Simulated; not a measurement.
Runs of the program on B2W. It takes space group P6/mmm (No. 191, hexagonal). The conventional cell has a = 3.020 Å, b = 3.020 Å, c = 3.050 Å, α = 90.00°, β = 90.00°, γ = 120.00°. Around W (site symmetry 6/mmm) lie 12 B at 2.32 Å. B (site symmetry -6m2) has 3 B at 1.74 Å as nearest neighbours.

| level | U | hubbard projectors | double counting | gap on the mesh (eV) | pressure (GPa) | relaxed volume (Å³/atom) |
| --- | --- | --- | --- | --- | --- | --- |
| PBEsol+U | W d U = 1 eV | ortho-atomic (the default) | fll (the default) | none | 0.0 | 8.67 |
| PBEsol+U | W d U = 2 eV | ortho-atomic (the default) | fll (the default) | none | 0.0 | 8.68 |
| PBEsol+U | W d U = 3 eV | ortho-atomic (the default) | fll (the default) | none | 0.0 | 8.74 |
| PBEsol | - | - | - | none | 0.0 | 8.67 |
| PBEsol+U | W d U = 4 eV | ortho-atomic (the default) | fll (the default) | none | 0.0 | 8.83 |
| PBEsol+U | W d U = 5 eV | ortho-atomic (the default) | fll (the default) | none | 0.0 | (a) |

Alike in all rows: task relaxation of cell and atoms; potentials or basis built-in PAW; no spin polarisation; cell relaxed; k mesh 10 × 10 × 9; cutoff (eV) 420; smearing fermi-dirac 0.05 eV.

Question: Fill in the values left out.

Answer: (a) 8.88.

Caveats: the plane-wave basis is chosen anew once the cell has moved, so the energies of steps on either side of that aren't comparable; the PAW data sets come from PBE, with cores solved anew for the run's functional, which leaves a small shift of forces and pressure; U without spin polarisation on a metal has little footing (some runs); the U is typed as a test and isn't derived for this compound (some runs).

A k mesh can miss the band edges, and the runs leave out spin-orbit coupling on W.

A gap of «none» marks a metal or a gap under the smearing width.

Wall times with 3 atoms in the input: PBEsol cell relaxation, 8.6 s; PBEsol+U cell relaxation (5 runs), 14 to 19 s each. They ran on 2 threads of Arm Neoverse V2. Launch command: `dft run input.yaml --threads 2 --pin off --max-ram 5632MiB --backend cpu --events-out ev --progress --plain --runs-dir out`. Each time covers all that its run computed. The hosts were shared, so the times are rough. The program was a development build.
